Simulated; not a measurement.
# Trial inputs on Y2SeO2

All trials start from this input:

```yaml
crystal:
  lattice:
    - [3.8305997864, 0.0, 0.0]
    - [-1.9152998932, 3.3173967267, 0.0]
    - [0.0, 0.0, 6.7994962]
  atoms:
    - { symbol: "Y", position: [0.33333333, 0.66666667, 0.29100557] }
    - { symbol: "Y", position: [0.66666667, 0.33333333, 0.70899443] }
    - { symbol: Se, position: [0.0, 0.0, 0.0] }
    - { symbol: O, position: [0.33333333, 0.66666667, 0.62565032] }
    - { symbol: O, position: [0.66666667, 0.33333333, 0.37434968] }
basis:
  ecutwfc: 420
kpoints:
  mp_grid: { grid: [6, 6, 2] }
hamiltonian:
  xc: pbe
scf:
  occupations: { method: gaussian, width: 0.1 }
output:
  forces: true
  stress: true
  eigenvalues: true
```

Command:

```bash
dft run input.yaml --threads 1 --pin off --max-ram 1331MiB --backend cpu --events-out ev --progress --plain --runs-dir out
```

The run converges in 7 SCF iterations on 14 irreducible k-points: pressure 1.54 GPa, largest force 0.041 eV/Å, gap on the sampled k-points 2.17 eV.

Settings here are deliberately varied, not converged. Each trial's input is given as a difference from the reference's; energies are extrapolated to zero smearing where there is one, and pressure is positive in compression. Charged cells sit in a uniform background, and their pressures hang on that convention.

Problem. Trial 1:

```diff
 basis:
-  ecutwfc: 420
+  ecutwfc: "0.4 keV"
 hamiltonian:
-  xc: pbe
+  xc: r2scan
+  hubbard: { sites: [{ species: Ce, l: d, u_eff: 4.0 }] }
 scf:
+  max_iter: 98
```

How does this run end?

Solution. The program refuses the input:

```text
Error: YAML parse error: error: line 13 column 12: unknown unit factor `keV`
```


```diff
 basis:
-  ecutwfc: "0.4 keV"
+  ecutwfc: 500
```

The program refuses the input:

```text
Error: inconsistent input (hamiltonian.hubbard.sites[].species, crystal.atoms): hamiltonian.hubbard: Ce is not a species of this cell
```

Problem. Trial 2:

```diff
 kpoints:
-  mp_grid: { grid: [6, 6, 2] }
+  mp_grid: { grid: [4, 5, 1] }
```

What happens?

Solution. The run converges in 7 SCF iterations on 11 irreducible k-points: energy 46.1 meV per atom below the reference, pressure 0.68 GPa, largest force 0.062 eV/Å, gap on the sampled k-points 2.46 eV. It warns that the mesh lowers the symmetry.

Problem. Trial 3:

```diff
+total_charge: -2
 basis:
-  ecutwfc: 420
+  ecutwfc: 280
+  precision: f64
 scf:
-  occupations: { method: gaussian, width: 0.1 }
+  occupations: { method: fixed }
```

What does the program give?

Solution. The run converges in 9 SCF iterations on 14 irreducible k-points: pressure -12.34 GPa (with the neutralising background of the charged cell), largest force 0.279 eV/Å, no gap. It warns that bands overlap at the filling; that the cutoff lies under the recommended one, 420 eV for these potentials; that the bands looked metallic on the way.

Problem. Trial 4 (volume scaled):

```diff
 crystal:
   lattice:
-    - [3.8305997864, 0.0, 0.0]
-    - [-1.9152998932, 3.3173967267, 0.0]
-    - [0.0, 0.0, 6.7994962]
+    - [3.6314492429, 0.0, 0.0]
+    - [-1.8157246214, 3.1449272969, 0.0]
+    - [0.0, 0.0, 6.4459945451]
 basis:
-  ecutwfc: 420
+  xc_grid: 3
 output:
+  dos: { projected: true }
```

How does this run end?

Solution. The run converges in 7 SCF iterations on 14 irreducible k-points: energy 215 meV per atom above the reference, pressure 28.95 GPa, largest force 1.235 eV/Å, gap on the sampled k-points 1.97 eV.

Problem. Trial 5 (volume scaled):

```diff
 crystal:
   lattice:
-    - [3.8305997864, 0.0, 0.0]
-    - [-1.9152998932, 3.3173967267, 0.0]
-    - [0.0, 0.0, 6.7994962]
+    - [3.713410027, 0.0, 0.0]
+    - [-1.8567050135, 3.2159074181, 0.0]
+    - [0.0, 0.0, 6.5914788221]
 basis:
-  ecutwfc: 420
+  ecutwfc: 540
+  precision: f64
 kpoints:
-  mp_grid: { grid: [6, 6, 2] }
+  mp_grid: { kspacing: 1.4 }
 hamiltonian:
-  xc: pbe
+  xc: pbesol
 scf:
-  occupations: { method: gaussian, width: 0.1 }
+  occupations: { method: tetrahedron }
+  mixing: { algorithm: anderson, beta: 0.71 }
+  initial_density: { chi_scale: 0, normalization: atom }
+  algorithm: density_mixing
+  max_iter: 80
+  convergence: { dr2_threshold: "1e-4 eV" }
```

What does the program give?

Solution. The run converges in 8 SCF iterations on 2 irreducible k-points: pressure 12.24 GPa, largest force 0.513 eV/Å, gap on the sampled k-points 2.37 eV. It warns that the printed bands weren't solved further after the SCF; that the SCF threshold is loose for the forces; that the SCF threshold is loose for the stress; that forces and stress under tetrahedra may miss the energy's slope.